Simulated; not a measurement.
# Ti$_{3}$Si: do energies and stresses tell the same story?

Computed with DFT PBE, scalar-relativistic, plane waves, PAW.

Cutoff 420 eV; k points 6×6×8 on the computed 8-atom cell (Γ-centred); Gaussian smearing, width 0.10 eV; no spin polarisation.

Relaxed cell: P6_3/mmc, a = 5.649 Å, b = 5.649 Å, c = 4.520 Å, α = 90.00°, β = 90.00°, γ = 120.00°, 8 atoms in the primitive cell. Whether it is the stable form of this composition wasn't checked.

Energies at zero smearing and pressures from the stress tensor, at volumes with shape and atoms relaxed:
| V (Å³/atom) | E − E(first) (meV/atom) | P (GPa) |
| --- | --- | --- |
| 13.739 | 0.00 | 21.82 |
| 14.207 | -53.88 | 15.18 |
| 14.675 | -89.63 | 9.40 |
| 15.144 | -109.56 | 4.37 |
| 15.612 | -115.77 | 0.01 |
| 16.080 | -110.07 | -3.77 |
| 16.549 | -94.13 | -7.02 |
| 17.173 | -59.35 | -10.66 |

Question: Check P = −dE/dV between neighbouring volumes, and get the bulk modulus from the pressures alone.

Answer: With 1 eV/Å³ = 160.2 GPa:
| middle V (Å³/atom) | −ΔE/ΔV (GPa) | mean P (GPa) |
| --- | --- | --- |
| 13.973 | 18.431 | 18.501 |
| 14.441 | 12.230 | 12.290 |
| 14.909 | 6.817 | 6.883 |
| 15.378 | 2.124 | 2.187 |
| 15.846 | -1.947 | -1.883 |
| 16.315 | -5.454 | -5.395 |
| 16.861 | -8.923 | -8.840 |

The two differ by 0.08 GPa at most. The mean of two end pressures misses the average over a step by about ΔV² P″/12, up to 0.07 GPa here; with that taken off 0.02 GPa remains. Around V = 15.612 Å³/atom, the two neighbours give B = −V ΔP/ΔV = 15.612 × 8.14 / 0.937 = 135.7 GPa, against B0 = 134.8 GPa from the Birch–Murnaghan fit of the energies.

Cost: 9 runs of about 6.6 core-minutes in all, on Arm Neoverse V2 (shared hosts).